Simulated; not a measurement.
Runs of the program on AlAu. The structure is cubic, space group Pm-3m (No. 221). The conventional cell has a = 3.224 Å, b = 3.224 Å, c = 3.224 Å, α = 90.00°, β = 90.00°, γ = 90.00°. Au (site symmetry m-3m) has 8 Al at 2.79 Å as nearest neighbours. Al (site symmetry m-3m) has 8 Au at 2.79 Å as nearest neighbours. The cell comes from a database or a generator and needn't be the stable form of this composition.

```tsv
task	level	potentials or basis	k mesh	cutoff (eV)	basis error allowed	pressure (GPa)
band structure	r2SCAN	all-electron LAPW, scalar-relativistic	8 × 8 × 8	207	0.001 eV/atom	-4.8
band structure	PBEsol	all-electron LAPW, non-relativistic	8 × 8 × 8	207	0.001 eV/atom	10.1
band structure	PBEsol	all-electron LAPW, scalar-relativistic	6 × 6 × 6	207	0.001 eV/atom	(a)
band structure	LDA	all-electron LAPW, scalar-relativistic	8 × 8 × 8	207	0.001 eV/atom	-7.9
```

Alike in all rows: no spin polarisation; cell as given; smearing fermi-dirac 0.05 eV.

**Question.** Estimate the missing entries.

**Answer.** (a) -5.2.

Caveats: relativity is left out, which matters for the heavier elements (some runs); the k mesh is thin for a metal, which can move the energy by tens of meV per atom (some runs).

Not every run made on this cell is shown here.

Wall-clock times with 2 atoms in the input: PBEsol band structure (2 runs), 6.3 to 7.9 s each on one thread of Intel Xeon Platinum 8488C (Sapphire Rapids); LDA band structure, 9.7 s on one thread of Arm Neoverse V1; r2SCAN band structure, 13 s on one thread of Arm Neoverse V1. This isn't a like-for-like benchmark. The hosts were shared with other jobs. The program was a development build.
